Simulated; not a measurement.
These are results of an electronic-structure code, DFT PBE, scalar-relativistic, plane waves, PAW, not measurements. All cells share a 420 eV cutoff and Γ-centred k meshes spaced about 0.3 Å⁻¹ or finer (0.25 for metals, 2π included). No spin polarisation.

Relaxed structures of Mg2Ge, with energies over the first row. Coordination counts Ge atoms around Mg (those within 1.25 times the shortest such distance or 1.15 times the sum of covalent radii; a plus sign parts nearer from farther groups; the shortest distance is added where it is long for a bond; a slash parts the counts of unlike sites).

```csv
#,form,sites,V (Å³/atom),coordination,ΔE (meV/atom)
1,"Cu2Sb type, P4/nmm","Mg 2a, 2c; Ge 2c",20.8,Mg 4/1+4,0
2,"Ni2In type, P6_3/mmc","Mg 2a, 2d; Ge 2c",19.9,Mg 3+2/6 from 3.1 Å,72
```

A further structure, relaxed alike:

```cif
data_structure
_symmetry_space_group_name_H-M 'Fm-3m'
_symmetry_Int_Tables_number 225
_cell_length_a 6.4223
_cell_length_b 6.4223
_cell_length_c 6.4223
_cell_angle_alpha 90.000
_cell_angle_beta 90.000
_cell_angle_gamma 90.000
_cell_volume 264.89
loop_
_atom_site_label
_atom_site_type_symbol
_atom_site_symmetry_multiplicity
_atom_site_Wyckoff_symbol
_atom_site_fract_x
_atom_site_fract_y
_atom_site_fract_z
_atom_site_occupancy
Mg1 Mg 8 c 0.25000 0.75000 0.75000 1
Ge1 Ge 4 b 0.50000 0.00000 0.00000 1
```

Question: Place it among the others.

Answer: It is the lowest, 82 meV/atom below row 1, with space group Fm-3m (No. 225) and 22.1 Å³/atom; it is of the anti-fluorite type. Counting Ge atoms around Mg, this cell has Mg 4 and row 1 has Mg 4/1+4. Mg has 4 Ge at 2.78 Å and 6 Mg at 3.21 Å; around Ge lie 8 Mg at 2.78 Å.

With atoms moved at random, the further cell came back. Row 1 and row 2 had no clear such test and can be saddle points. The further cell has the structure into which a cell as deposited in COD relaxes. Some candidate types were left out of the draw beforehand, so a known form may be missing.

Wall-clock times, where recorded: PBE cell relaxation (5 runs, 3 to 6 atoms), 21 s to 2.3 min each on one thread; PBE phonon run, 4.7 min on 3 threads. They ran on Intel Xeon at 2.5 GHz (Skylake/Cascade Lake). Launch command of the longest: `dft run input.yaml --threads 3 --pin off --max-ram 7680MiB --backend cpu --events-out ev --progress --plain --runs-dir out`. Each time covers all that its run computed. The hosts were shared, so the times are rough. The program was a development build.
